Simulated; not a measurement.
**How much do the gradients of Sc2Si2O7 depend on the method?**

Cell: a structure deposited in the COD, ions relaxed with PBE at fixed cell.

Space group C2/m (No. 12); a = 6.5600, b = 8.5800, c = 4.7400 Å, β = 103.13°.

```csv
site,Wyckoff,site symmetry,x,y,z
Sc,4h,2,0.5000,0.8105,0.5000
Si,4i,m,0.2233,0.0000,0.9062
O5,2a,2/m,0.0000,0.0000,0.0000
O6,4i,m,0.3947,0.0000,0.2196
O8,8j,1,0.2345,0.1575,0.7111
```

One atom of each set is listed; the run and its k-mesh use a cell of 11 atoms with edges of 5.40, 5.40, 4.74 Å.

First run. Level of theory: DFT, PBE, plane waves and PAW, scalar-relativistic, 420 eV cutoff, Γ-centred 5×5×5 k-points, Fermi–Dirac smearing 0.02 eV.

```
site  V_zz (10²¹ V/m²)     η
  Sc              3.87  0.39
  Si              1.98  0.35
  O5              9.76  0.13
  O6              5.90  0.83
  O8              5.08  0.41
```

Second run. The same atoms and settings, except that the functional is r2SCAN and the cutoff is 500 eV.

Task: Given the first result, estimate the second.

Result: 

| site | V_zz | η | change of V_zz |
| --- | --- | --- | --- |
| Sc | 3.90 | 0.38 | +0.03 |
| Si | 1.98 | 0.34 | 0.00 |
| O5 | 9.61 | 0.14 | -0.15 |
| O6 | 5.90 | 0.86 | 0.00 |
| O8 | 4.96 | 0.40 | -0.12 |

The largest change of V_zz is on O5, from 9.76 to 9.61. In per cent, |V_zz| changes by +1 on Sc, 0 on Si, -2 to 0 on O (all sites that start above 0.5).

The database positions were far from equilibrium, so the relaxed structure may not be the compound's real one.
For the second run: At this cell the r2SCAN pressure is -5 GPa, so with r2SCAN the cell would shrink if it were relaxed. The entry's cell may itself be off. The largest force is 0.4 eV/Å, so the atoms aren't at the calculated equilibrium and relaxing them would move these values.

Timing: of two timed runs behind this (inputs of 11 atoms), the shorter took 19 s of wall time and the longer 40 s, on one thread of Intel Xeon 6975P-C (Granite Rapids). Launch command: `dft run input.yaml --threads 1 --pin off --max-ram 2560MiB --backend cpu --events-out ev --progress --plain --runs-dir out`. The hosts were shared, so the times are rough. The program was a development build.
